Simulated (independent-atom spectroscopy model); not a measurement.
NaSi₂N₃: photoelectron survey

Material: NaSi₂N₃, density 3.168 g/cm³ (from a cell in the Crystallography Open Database). Peak areas are calculated for a homogeneous solid (computed cross sections, dipole angular factors, TPP-2M paths, tabulated binding energies of the elements, no chemical shifts). The TPP-2M gap parameter is set to 0, which shortens the paths if the solid is an insulator. At this photon energy non-dipole terms are ignored and TPP-2M is extrapolated. Listed are full shells bound by more than 14 eV, with kinetic energy above 150 eV and area above 1 % of the strongest (a doublet is listed only if both partners pass the cuts on binding and kinetic energy, and then whole if its stronger partner passes 1 %); Auger lines and the 2s levels of N, O and F are left out, and shallow levels are bands in real solids.

Conditions: photon energy 2984.3 eV, 54.7° between source and analyser.

| binding energy (eV) | assignment | relative intensity |
| --- | --- | --- |
| 63.5 | Na 2s | 2.4 |
| 99.2 | Si 2p3/2 | 3.4 |
| 99.8 | Si 2p1/2 | 1.8 |
| 149.7 | Si 2s | 11.8 |
| 401.6 | N 1s | 21.6 |
| 1070.8 | Na 1s | 32.4 |
| 1839.0 | Si 1s | 100.0 |
